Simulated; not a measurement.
**Relaxation: Mo3Os**

Run with:

```bash
dft run input.yaml --threads 2 --pin off --max-ram 3584MiB --backend cpu --events-out ev --progress --plain --runs-dir out
```

The input file (plane waves):

```yaml
crystal:
  lattice:
    - [4.96538121, 0.0, 0.0]
    - [0.0, 4.96538121, 0.0]
    - [0.0, 0.0, 4.96538121]
  atoms:
    - { symbol: Os, position: [0.0, 0.0, 0.0] }
    - { symbol: Os, position: [0.5, 0.5, 0.5] }
    - { symbol: Mo, position: [0.25, 0.0, 0.5] }
    - { symbol: Mo, position: [0.5, 0.75, 0.0] }
    - { symbol: Mo, position: [0.75, 0.0, 0.5] }
    - { symbol: Mo, position: [0.5, 0.25, 0.0] }
    - { symbol: Mo, position: [0.0, 0.5, 0.75] }
    - { symbol: Mo, position: [0.0, 0.5, 0.25] }
  symmetry: { tolerance: 0.0003 }
kpoints:
  mp_grid: { grid: [7, 7, 7], shift: [0, 0, 0] }
magnetization:
  spin_polarized: false
scf:
  occupations: { method: fermi_dirac }
  lower_state_search: "off"
hamiltonian:
  pseudopotentials: { kind: paw }
  xc: pbe
basis:
  ecutwfc: 420
  fft_grid_basis: typed
relax:
  max_steps: 40
  cell: { p_target: 0.0 }
output:
  forces: true
  stress: true
  eigenvalues: true
  bader: true
  populations: true
  elf: true
  write_potential: true
  volumetric_format: npy
  dos:
    e_range: [-12, 8]
    de: 0.05
    projected: { site_lists: { Mo: [Mo], Os: [Os] } }
  write_density: true
checkpoint:
  read: saved_state
```

Origin of the cell: a database entry, scaled a little.

The smearing width isn't typed, so it takes its default of 0.1 eV.

The saved state is a converged single point of the same cell.

Steps («new basis» is an SCF on plane waves selected anew at the same cell):

```json
{"step": "1", "ΔF (meV/atom)": "0.0", "max force component (eV/Å)": "0.000", "P (GPa)": "4.58", "volume (Å³)": "122.42", "SCF iterations": "6", "step was": "accepted"}
{"step": "2", "ΔF (meV/atom)": "11.7", "max force component (eV/Å)": "0.000", "P (GPa)": "-8.78", "volume (Å³)": "128.51", "SCF iterations": "6", "step was": "rejected"}
{"step": "3", "ΔF (meV/atom)": "-3.3", "max force component (eV/Å)": "0.000", "P (GPa)": "-0.26", "volume (Å³)": "124.44", "SCF iterations": "8", "step was": "accepted"}
{"step": "4", "ΔF (meV/atom)": "-3.3", "max force component (eV/Å)": "0.000", "P (GPa)": "-0.01", "volume (Å³)": "124.33", "SCF iterations": "6", "step was": "accepted"}
{"step": "5", "ΔF (meV/atom)": "-3.4", "max force component (eV/Å)": "0.000", "P (GPa)": "-0.01", "volume (Å³)": "124.33", "SCF iterations": "8", "step was": "new basis"}
```

Step 1, with forces in eV/Å:

```xyz
8
Lattice="4.965 0.000 0.000 0.000 4.965 0.000 0.000 0.000 4.965" Properties=species:S:1:pos:R:3:forces:R:3 pbc="T T T" step=1
Os    0.000    0.000    0.000    0.000    0.000    0.000
Os    2.483    2.483    2.483    0.000    0.000    0.000
Mo    1.241    0.000    2.483    0.000    0.000    0.000
Mo    2.483    3.724    0.000    0.000    0.000    0.000
Mo    3.724    0.000    2.483    0.000    0.000    0.000
Mo    2.483    1.241    0.000    0.000    0.000    0.000
Mo    0.000    2.483    3.724    0.000    0.000    0.000
Mo    0.000    2.483    1.241    0.000    0.000    0.000
```

Step 3, with forces in eV/Å:

```xyz
8
Lattice="4.993 0.000 0.000 0.000 4.993 0.000 0.000 0.000 4.993" Properties=species:S:1:pos:R:3:forces:R:3 pbc="T T T" step=3
Os    0.000    0.000    0.000    0.000    0.000    0.000
Os    2.496    2.496    2.496    0.000    0.000    0.000
Mo    1.248    0.000    2.496    0.000    0.000    0.000
Mo    2.496    3.744    0.000    0.000    0.000    0.000
Mo    3.744    0.000    2.496    0.000    0.000    0.000
Mo    2.496    1.248    0.000    0.000    0.000    0.000
Mo    0.000    2.496    3.744    0.000    0.000    0.000
Mo    0.000    2.496    1.248    0.000    0.000    0.000
```

Step 5, with forces in eV/Å:

```xyz
8
Lattice="4.991 0.000 0.000 0.000 4.991 0.000 0.000 0.000 4.991" Properties=species:S:1:pos:R:3:forces:R:3 pbc="T T T" step=5
Os    0.000    0.000    0.000    0.000    0.000    0.000
Os    2.496    2.496    2.496    0.000    0.000    0.000
Mo    1.248    0.000    2.496    0.000    0.000    0.000
Mo    2.496    3.743    0.000    0.000    0.000    0.000
Mo    3.743    0.000    2.496    0.000    0.000    0.000
Mo    2.496    1.248    0.000    0.000    0.000    0.000
Mo    0.000    2.496    3.743    0.000    0.000    0.000
Mo    0.000    2.496    1.248    0.000    0.000    0.000
```

* Free energy lowered by: 3.4 meV/atom
* Volume change: 1.56 %
* Final pressure: -0.01 GPa
* Relaxation steps listed: 5
* Formation energy (elements under the same functional, gases as molecules, uncorrected): 0.002 eV/atom

Caveats: no moments, though an odd count or open d shells may carry them; no spin-orbit coupling, though heavy elements are present; the relaxation held the start's symmetry, so the end may be a saddle point.

Time: 45 s of wall time on 2 CPU thread(s) of a shared host, from a saved density.
